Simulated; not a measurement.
# SiO2: rattled cells

The task, for SiO2: compute energies and forces of randomly disturbed cells.

Computed with an electronic-structure code (DFT r2SCAN, scalar-relativistic, plane waves, PAW, unless a step's input says otherwise).

1 further run of the same task is left out (set aside as unsound or not needed). Runs told in other sessions of the task aren't counted.

## Step 1: The structure to begin with

The structure is trigonal, space group P3_121 (No. 152). The conventional cell has a = 4.925 Å, b = 4.925 Å, c = 5.417 Å, α = 90.00°, β = 90.00°, γ = 120.00°. Around Si (site symmetry 2) lie 4 O at 1.61 to 1.62 Å. Around O (site symmetry 1) lie 2 Si at 1.61 to 1.62 Å.

As a file:

```xyz
9
Lattice="4.9250 0.0000 0.0000 -2.4625 4.2651 0.0000 0.0000 0.0000 5.4175" Properties=species:S:1:pos:R:3 pbc="T T T"
Si    2.3115    0.0000    1.8058
Si   -1.1558    2.0018    3.6116
Si    1.3067    2.2633    0.0000
O     1.3750    1.1448    1.1644
O     3.2461    0.6184    2.9702
O     2.7664    2.5020    4.7760
O     0.3039    1.7632    4.2531
O    -1.0875    3.1204    2.4473
O     0.7836    3.6467    0.6414
```

It is the result of an earlier relaxation at this level (volume 12.64 Å³/atom; gap on the mesh: 6.59 eV).

## Step 2: The reference cell

The reference gives a free energy of -5340.2901 eV, pressure -0.03 GPa, largest force 0.005 eV/Å and gap on the mesh 6.59 eV. It was computed beforehand with the settings of the runs below.

## Step 3: The scan: rattled cells

All atoms are moved at random with no net shift, in some cells together with a random strain.

## Step 4: rms move = 0.271 Å

Input file input.yaml:

```yaml
crystal:
  lattice:
    - [4.924968351, 0.0, 0.0]
    - [-2.4624841755, 4.2651477048, 0.0]
    - [0.0, 0.0, 5.417469852]
  atoms:
    - { symbol: Si, position: [0.5288729149, 0.0380612917, 0.3350037562] }
    - { symbol: Si, position: [-0.0167459728, 0.4589667925, 0.6503740363] }
    - { symbol: Si, position: [0.5182505593, 0.5449478917, -0.0289383184] }
    - { symbol: O, position: [0.3802671565, 0.2235631515, 0.2154880418] }
    - { symbol: O, position: [0.7697477042, 0.1435907551, 0.5202140723] }
    - { symbol: O, position: [0.8927006987, 0.5991891882, 0.8986588031] }
    - { symbol: O, position: [0.3189413256, 0.4401148366, 0.80711288] }
    - { symbol: O, position: [0.1206642331, 0.725273334, 0.5154674036] }
    - { symbol: O, position: [0.4873013807, 0.8262927587, 0.0866193251] }
basis:
  ecutwfc: 500
kpoints:
  mp_grid: { grid: [6, 6, 4] }
hamiltonian:
  xc: r2scan
scf:
  occupations: { method: gaussian, width: 0.05 }
output:
  forces: true
  stress: true
  eigenvalues: true
```

Launch:

```bash
$ dft run input.yaml --threads 2 --pin off --max-ram 5120MiB --backend cpu --events-out ev --progress --plain --runs-dir out
```

Output (excerpt; [...] marks lines left out):

```text
Warning: RAYON_NUM_THREADS=2 ignored (pool sized by the plan → 2); use --threads N
[...]
Pseudopotentials: kind: paw
Pseudopotential: Si, paw, valence charge 4, recommended cutoff 500 eV (meta_gga), Si.paw
Pseudopotential: O, paw, valence charge 6, recommended cutoff 500 eV (meta_gga), O.paw
Functional definition: r2SCAN
[...]
Crystal: 9 atoms, lattice volume = 113.798 Å³
Basis set: ecut = 500 eV, 2869 PW (Γ), exchange–correlation on 144×144×160 points (64 copies of the dense FFT grid, shifted against one another)
Bands: 33, of which v1, the nominal top of the filled ones, is band 24 counted from 1 (23 counted from 0)
Symmetry: 1 space group operations
Space group: P1 (ITA 1), of the structure as read, at distance tolerance 4.8e-5 Å
k-points: 76 of 144 (time reversal used)
[...]
SCF iter   1: F=—  HF=-5327.954049 eV  |F-HF|=—  |Δ(HF+E_count)|=         —  Δρ=8.58e-3  dr2=7.93e-2  dr2_τ=1.23e0  ethr=1.77e-3  ⟨swp⟩=6.9  Hψ=13844  notcnv=0  defer=93
[...]
SCF iter   8: F=-5328.182082 eV  HF=-5328.182082 eV  |F-HF|=6.33e-9  |Δ(HF+E_count)|=   2.31e-8  Δρ=4.81e-6  dr2=2.46e-8  dr2_τ=2.50e-9  ethr=2.08e-10  ⟨swp⟩=10.2  Hψ=11120  notcnv=0
[...]
SCF converged after 8 iterations
Free energy (F): -5328.182082 eV
[...]
E sigma→0 (E₀):  -5328.182082 eV
Fermi energy:    5.181668 eV
[...]
--- Forces (eV/Å), atoms counted from 1 ---
  atom   1  Si    -9.35382737    -6.59060426    -7.66539791
  atom   2  Si     2.67694283    -7.95199362    13.75692677
  atom   3  Si    25.68996414    11.04956437    29.52563507
  atom   4  O     -0.57536119     4.15854954    -0.76290551
  atom   5  O      4.87995587    -0.25433619     5.00424145
  atom   6  O     -3.42373082    -2.36323149     0.83655710
  atom   7  O    -25.41000047   -15.66339579   -31.18860752
  atom   8  O      3.27611970    15.94420606   -12.38701265
[...]
--- Stress (GPa, compression-positive) ---
       16.575331      15.636548      37.408838
       15.636530      36.088865      14.651701
       37.408838      14.651714      51.840767
  P = ⅓ Tr σ = 34.8350 GPa (348.350 kbar)
--- Band table (eV; the first three rows and the last of 76) ---
[...]
```

It took 11 s on 2 threads of Intel Xeon 6975P-C (Granite Rapids), shared host; peak memory 0.73 GiB.

## Step 5: At rms move = 0.047 Å

Input file input.yaml:

```yaml
crystal:
  lattice:
    - [4.924968351, 0.0, 0.0]
    - [-2.4624841755, 4.2651477048, 0.0]
    - [0.0, 0.0, 5.417469852]
  atoms:
    - { symbol: Si, position: [0.4741240729, 0.0096389827, 0.3306749784] }
    - { symbol: Si, position: [-0.0022286187, 0.4758321972, 0.6672831204] }
    - { symbol: Si, position: [0.5313862408, 0.5218656182, 0.0031855672] }
    - { symbol: O, position: [0.4172651772, 0.2738870129, 0.2248284146] }
    - { symbol: O, position: [0.7225639841, 0.1327321418, 0.5523859336] }
    - { symbol: O, position: [0.851775497, 0.5805868047, 0.8718520642] }
    - { symbol: O, position: [0.2765616397, 0.4182416218, 0.7808989727] }
    - { symbol: O, position: [0.1440093056, 0.7367562147, 0.4556715264] }
    - { symbol: O, position: [0.5845427014, 0.8504594061, 0.1132194226] }
basis:
  ecutwfc: 500
kpoints:
  mp_grid: { grid: [6, 6, 4] }
hamiltonian:
  xc: r2scan
scf:
  occupations: { method: gaussian, width: 0.05 }
output:
  forces: true
  stress: true
  eigenvalues: true
```

Launch:

```bash
$ dft run input.yaml --threads 2 --pin off --max-ram 5120MiB --backend cpu --events-out ev --progress --plain --runs-dir out
```

Output (excerpt; [...] marks lines left out):

```text
Warning: RAYON_NUM_THREADS=2 ignored (pool sized by the plan → 2); use --threads N
[...]
Pseudopotentials: kind: paw
Pseudopotential: Si, paw, valence charge 4, recommended cutoff 500 eV (meta_gga), Si.paw
Pseudopotential: O, paw, valence charge 6, recommended cutoff 500 eV (meta_gga), O.paw
Functional definition: r2SCAN
[...]
Crystal: 9 atoms, lattice volume = 113.798 Å³
Basis set: ecut = 500 eV, 2869 PW (Γ), exchange–correlation on 144×144×160 points (64 copies of the dense FFT grid, shifted against one another)
Bands: 33, of which v1, the nominal top of the filled ones, is band 24 counted from 1 (23 counted from 0)
Symmetry: 1 space group operations
Space group: P1 (ITA 1), of the structure as read, at distance tolerance 4.8e-5 Å
k-points: 76 of 144 (time reversal used)
[...]
SCF converged after 7 iterations
Free energy (F): -5339.957918 eV
[...]
E sigma→0 (E₀):  -5339.957918 eV
Fermi energy:    5.325799 eV
[...]
--- Forces (eV/Å), atoms counted from 1 ---
  atom   1  Si     0.86767245    -2.81853445     0.78898112
  atom   2  Si     2.44560306    -2.15456021    -1.67246966
  atom   3  Si    -0.93926896     1.16430828    -1.20136824
  atom   4  O     -0.54167627     0.63988967    -0.69462153
  atom   5  O      0.77792625     1.61615955     0.44208618
  atom   6  O     -1.66106791     0.58673760     2.43415420
  atom   7  O     -0.73787944    -0.16832932     0.10780408
  atom   8  O      0.28988780     0.57055878    -0.95297187
[...]
--- Stress (GPa, compression-positive) ---
       -0.661775      -2.642681      -0.931888
       -2.642683      -0.722040      -1.261035
       -0.931884      -1.261037       1.794418
  P = ⅓ Tr σ = 0.1369 GPa (1.369 kbar)
--- Band table (eV; the first three rows and the last of 76) ---
[...]
```

Wall time 11 s (2 threads of Intel Xeon 6975P-C (Granite Rapids), shared host); peak memory 0.72 GiB.

## Step 6: At rms move = 0.161 Å

Input file input.yaml:

```yaml
crystal:
  lattice:
    - [4.924968351, 0.0, 0.0]
    - [-2.4624841755, 4.2651477048, 0.0]
    - [0.0, 0.0, 5.417469852]
  atoms:
    - { symbol: Si, position: [0.4841215377, 0.0292788499, 0.3256457824] }
    - { symbol: Si, position: [0.0022111829, 0.458000041, 0.6770352494] }
    - { symbol: Si, position: [0.5152455134, 0.5194775235, 0.0198493794] }
    - { symbol: O, position: [0.4137402599, 0.2397443097, 0.1914257594] }
    - { symbol: O, position: [0.7378728093, 0.1361333005, 0.5529789207] }
    - { symbol: O, position: [0.8514505896, 0.5899159721, 0.8945654404] }
    - { symbol: O, position: [0.2529142505, 0.3771821268, 0.8098435931] }
    - { symbol: O, position: [0.1537322956, 0.7551594937, 0.4083681294] }
    - { symbol: O, position: [0.5887115611, 0.8951083829, 0.120287746] }
basis:
  ecutwfc: 500
kpoints:
  mp_grid: { grid: [6, 6, 4] }
hamiltonian:
  xc: r2scan
scf:
  occupations: { method: gaussian, width: 0.05 }
output:
  forces: true
  stress: true
  eigenvalues: true
```

Launch:

```bash
$ dft run input.yaml --threads 2 --pin off --max-ram 5120MiB --backend cpu --events-out ev --progress --plain --runs-dir out
```

Output (excerpt; [...] marks lines left out):

```text
Warning: RAYON_NUM_THREADS=2 ignored (pool sized by the plan → 2); use --threads N
[...]
Pseudopotentials: kind: paw
Pseudopotential: Si, paw, valence charge 4, recommended cutoff 500 eV (meta_gga), Si.paw
Pseudopotential: O, paw, valence charge 6, recommended cutoff 500 eV (meta_gga), O.paw
Functional definition: r2SCAN
[...]
Crystal: 9 atoms, lattice volume = 113.798 Å³
Basis set: ecut = 500 eV, 2869 PW (Γ), exchange–correlation on 144×144×160 points (64 copies of the dense FFT grid, shifted against one another)
Bands: 33, of which v1, the nominal top of the filled ones, is band 24 counted from 1 (23 counted from 0)
Symmetry: 1 space group operations
Space group: P1 (ITA 1), of the structure as read, at distance tolerance 4.8e-5 Å
k-points: 76 of 144 (time reversal used)
[...]
SCF converged after 8 iterations
Free energy (F): -5336.928434 eV
[...]
E sigma→0 (E₀):  -5336.928434 eV
Fermi energy:    5.234851 eV
[...]
--- Forces (eV/Å), atoms counted from 1 ---
  atom   1  Si     3.58217350    -4.77767642     6.72447821
  atom   2  Si    -1.14685264     2.41080952    -0.71588953
  atom   3  Si     0.75950540     5.92753725    -2.19382834
  atom   4  O     -5.55577547     5.56636192    -0.88814728
  atom   5  O     -0.45041288     0.97559918    -0.21892841
  atom   6  O      0.65999963    -0.46835665    -1.40441808
  atom   7  O     -1.84791428     0.94917387    -1.57531623
  atom   8  O     -1.23808063    -4.66309309     5.13051952
[...]
--- Stress (GPa, compression-positive) ---
        7.745642      -5.115634       3.724928
       -5.115640       2.855686      -5.938470
        3.724932      -5.938463       5.490920
  P = ⅓ Tr σ = 5.3641 GPa (53.641 kbar)
--- Band table (eV; the first three rows and the last of 76) ---
[...]
```

It took 11 s on 2 threads of Intel Xeon 6975P-C (Granite Rapids), shared host; peak memory 0.73 GiB.

## Step 7: At rms move = 0.083 Å

Input file input.yaml:

```yaml
crystal:
  lattice:
    - [5.2094791471, -0.0561176663, 0.0726631591]
    - [-2.6533388981, 4.3606515206, -0.0443913434]
    - [0.0799295439, -0.0102372838, 5.4509326095]
  atoms:
    - { symbol: Si, position: [0.4744450513, -0.0093700286, 0.3215317247] }
    - { symbol: Si, position: [0.0068901474, 0.4790664149, 0.6736338246] }
    - { symbol: Si, position: [0.5254032878, 0.5214424005, 0.0149886478] }
    - { symbol: O, position: [0.417476421, 0.272237243, 0.2159367305] }
    - { symbol: O, position: [0.7246636452, 0.1432801012, 0.557301585] }
    - { symbol: O, position: [0.8529135973, 0.6067932522, 0.8833710651] }
    - { symbol: O, position: [0.2642065116, 0.4018595627, 0.786263339] }
    - { symbol: O, position: [0.143309108, 0.7438724522, 0.4502118793] }
    - { symbol: O, position: [0.5906922304, 0.8408186018, 0.096761204] }
basis:
  ecutwfc: 500
kpoints:
  mp_grid: { grid: [6, 6, 4] }
hamiltonian:
  xc: r2scan
scf:
  occupations: { method: gaussian, width: 0.05 }
output:
  forces: true
  stress: true
  eigenvalues: true
  write_density: true
  write_potential: true
  elf: true
  volumetric_format: npy
```

Launch:

```bash
$ dft run input.yaml --threads 2 --pin off --max-ram 5120MiB --backend cpu --events-out ev --progress --plain --runs-dir out
```

Output:

```text
[... 35 lines left out ...]
SCF 1 converged in 7 iterations: F = -5338.751732 eV  dr2 = 7.83e-8
SCF converged after 7 iterations
Free energy (F): -5338.751732 eV
Harris-Foulkes:  -5338.751732 eV  (|F-HF|=2.48e-8)
Internal energy: -5338.751732 eV  (E = F + TS)
E sigma→0 (E₀):  -5338.751732 eV
Fermi energy:    4.311618 eV
--- Per-component energies (eV) ---
  E_band       = -263.118407
  E_kinetic    = 1198.133093
  E_local      = -2993.158199  (includes V_loc(G=0)·N_el)
  E_nonlocal   = 349.507998
  E_hartree    = 1077.857221
  E_xc         = -595.737797
  E_vxc        = -788.766245  (∫ρ·V_xc dr)
  E_paw        = -2522.231990  (= ΣΔE_a)
  E_vpaw       = -234.558093  (= ΣTr[D̂ρ^β])
  E_aug_tail   = 0.006311  (compensation charges beyond the density's cutoff)
  E_vtau       = 49.992539  (kinetic-family band-sum trace: ∫τ·v_τ [+ j·A + Jᵃ·Aᵃ] dr)
  E_ewald      = -1852.707424
  E_core_change = -0.420944  (= ΣΔE_core)
  E_smearing   = -0.000000  (= −TS)
  E_closure    = -0.000000  (closes the sum)
  Σ components = -5338.751732   (vs F -5338.751732, Δ=0.00e0)
--- Forces (eV/Å), atoms counted from 1 ---
  atom   1  Si    -0.16242315     1.49788530     1.22627193
  atom   2  Si    -0.03455212    -0.81050169     0.54415269
  atom   3  Si     0.83307894    -1.05460610    -5.59007708
  atom   4  O      1.91419058    -3.34536143     2.12346453
  atom   5  O     -0.48219346     0.52724444    -1.67872978
  atom   6  O      0.97913503    -1.34951270    -0.82156777
  atom   7  O     -1.51716413     1.12511520     0.42667779
  atom   8  O      1.41123096    -0.57285220     0.28333769
  atom   9  O     -2.94134553     3.98261180     3.48644181
  max |Σ_I F_I| component: 4.29e-5 eV/Å
--- Stress (GPa, compression-positive) ---
      -21.315450      -0.368348      -3.885269
       -0.368341      -4.801054      -2.222878
       -3.885271      -2.222866     -13.371638
  P = ⅓ Tr σ = -13.1627 GPa (-131.627 kbar)
--- Band table (eV; the first three rows and the last of 76) ---
  k-point 0: bands = ["-18.7761", "-17.5091", "-17.2986", "-16.7372", "-16.3712", "-16.0295", "-6.9393", "-6.2952", "-4.2220", "-3.6324", "-3.5240", "-3.3131", "-1.6411", "-1.4287", "-1.0014", "-0.9342", "-0.1985", "0.0032", "0.1777", "0.3727", "0.6294", "0.8382", "1.1537", "1.3447", "7.0602", "10.3148", "10.7684", "11.1483", "11.5969", "12.4111", "12.8485", "13.5224", "13.7759"]
  k-point 1: bands = ["-18.7125", "-17.6705", "-17.3233", "-16.6427", "-16.3370", "-16.0224", "-7.4390", "-5.5543", "-4.2879", "-3.8603", "-3.6800", "-3.0370", "-1.6518", "-1.3450", "-0.9419", "-0.7614", "-0.2818", "-0.2095", "-0.0624", "0.2621", "0.5251", "0.8823", "1.3020", "1.4498", "7.6489", "10.1136", "10.6519", "10.9586", "11.7838", "12.4702", "12.6374", "13.4335", "13.6638"]
  k-point 2: bands = ["-18.6320", "-17.8357", "-17.3302", "-16.5882", "-16.2954", "-16.0130", "-7.7059", "-4.8414", "-4.4219", "-4.1399", "-3.8261", "-2.8400", "-1.5980", "-1.2469", "-0.9120", "-0.6467", "-0.4771", "-0.3360", "-0.2897", "0.1680", "0.4711", "1.0440", "1.3413", "1.4946", "8.8392", "9.0902", "10.5991", "11.1197", "11.7665", "12.1450", "12.9584", "13.1468", "13.5049"]
  k-point 75: bands = ["-18.3029", "-18.0340", "-17.3969", "-16.5675", "-16.3960", "-16.1423", "-6.6704", "-5.8288", "-4.8980", "-3.5878", "-3.2739", "-3.1354", "-1.8330", "-1.7693", "-1.0548", "-0.6446", "-0.4416", "-0.1996", "0.1289", "0.5823", "0.6040", "0.8705", "1.0036", "1.4030", "9.4128", "10.6842", "10.8202", "11.1460", "11.4874", "11.5888", "12.0960", "12.8027", "12.9473"]
```

Wall time 16 s (2 threads of Intel Xeon 6975P-C (Granite Rapids), shared host); peak memory 0.78 GiB.

Density in a lattice plane of the grid's cell (edges 5.21 and 5.45 Å, at 0.143 of the third edge), which holds O.

Values in e/Å³, 12 rows by 12 columns:
```
0.04 0.06 0.06 0.05 0.03 0.03 0.02 0.02 0.02 0.03 0.02 0.02
0.07 0.12 0.13 0.07 0.03 0.01 0.02 0.03 0.04 0.04 0.04 0.04
0.08 0.13 0.13 0.07 0.03 0.02 0.03 0.09 0.19 0.22 0.13 0.07
0.06 0.07 0.07 0.04 0.02 0.02 0.09 0.40 1.51 1.85 0.69 0.16
0.05 0.03 0.02 0.02 0.02 0.04 0.17 1.03 5.31 6.41 2.16 0.30
0.04 0.01 0.01 0.02 0.04 0.07 0.22 0.96 3.79 5.04 1.70 0.26
0.02 0.01 0.03 0.07 0.14 0.19 0.25 0.52 1.00 0.98 0.42 0.11
0.01 0.02 0.08 0.29 0.66 0.69 0.42 0.28 0.31 0.22 0.10 0.03
0.01 0.03 0.15 0.76 2.10 1.74 0.74 0.27 0.15 0.09 0.04 0.02
0.01 0.03 0.14 0.65 1.74 1.37 0.53 0.20 0.12 0.09 0.05 0.02
0.01 0.02 0.07 0.22 0.45 0.39 0.19 0.09 0.08 0.08 0.05 0.02
0.02 0.02 0.04 0.06 0.09 0.08 0.05 0.04 0.04 0.05 0.03 0.02
```
Columns run along the first of these edges and rows up along the second, over one cell in 12 and 12 even steps from the bottom left corner. Atoms in the plane (fractional): O at (0.72, 0.56).

ELF in the same plane.

Ten even steps from ' ' (0.00) to '@' (0.84):
```
  ......                                    
..------::..                                
::==++++++--..                            ..
::++******++--..            ..::::....      
..==******++--..        ::==++****++--..    
  ::==++++==::        ::++##%%@@@@%%##==..  
    ..::::..        ..==##@@@@@@@@@@@@##==..
                    ..==%%@@@@%%**%%@@@@**::
                    ..==%%@@@@**--**@@@@##==
..                  ..==##@@@@%%##%%@@@@##==
..              ......--**@@@@@@@@@@@@%%**--
          ..::------::::--**%%@@@@%%##**==::
      ..--++**######**==::--++##**++==--..  
      --**%%%%@@@@@@@@##==::::----::..      
    ..++##@@@@@@@@@@@@@@**::......          
    ..++##@@@@@@@@@@@@%%**--..........      
      --**%%@@@@@@@@%%##==::....::::::..    
      ..==**%%%%%%%%**==::..  ..::::::..    
        ..--++******==::..    ..::::::..    
            ..::----::          ....        
```
Columns run along the first of these edges and rows up along the second, over one cell in 22 and 20 even steps from the bottom left corner. Atoms in the plane (fractional): O at (0.72, 0.56).

Both are smooth fields of the valence electrons: close to the nuclei they are not physical.

Outside the cores ELF peaks at 0.87 beside O, off the lines to its neighbours, 0.6 Å from O; 0.86 on the O–Si line, 0.8 Å from O; 0.84 in the shell around O, 0.7 Å from O.

## Step 8: Results of the scan

Collected from the runs (energy zero: the undisturbed cell):

| rms move (Å) | ΔE (meV/atom) | largest force (eV/Å) | shortest distance (Å) | pressure (GPa) | gap on the mesh (eV) |
| --- | --- | --- | --- | --- | --- |
| 0.000 | 0.0 | 0.00 | 1.61 | 0.0 | 6.59 |
| 0.047 | 36.9 | 3.66 | 1.54 | 0.1 | 6.43 |
| 0.083 | 170.9 | 6.06 | 1.54 | -13.2 | 5.50 |
| 0.161 | 373.5 | 9.28 | 1.44 | 5.4 | 5.45 |
| 0.271 | 1345.3 | 43.17 | 1.23 | 34.8 | 4.94 |

## Step 9: Outcome

| quantity | value |
| --- | --- |
| costliest cell | 1345.3 meV/atom at an rms move of 0.271 Å |

The cost runs from 36.9 to 1345.3 meV/atom. Energy over the square of the rms move lies between 14.5 and 25.0 eV/Å² per atom; a harmonic solid under isotropic random moves would keep it roughly constant, while strain and close contacts change it. The gap on the mesh stays between 4.94 and 6.59 eV. Where forces pass 15 eV/Å atoms stand far too close, the PAW spheres overlap strongly and those numbers are rough.
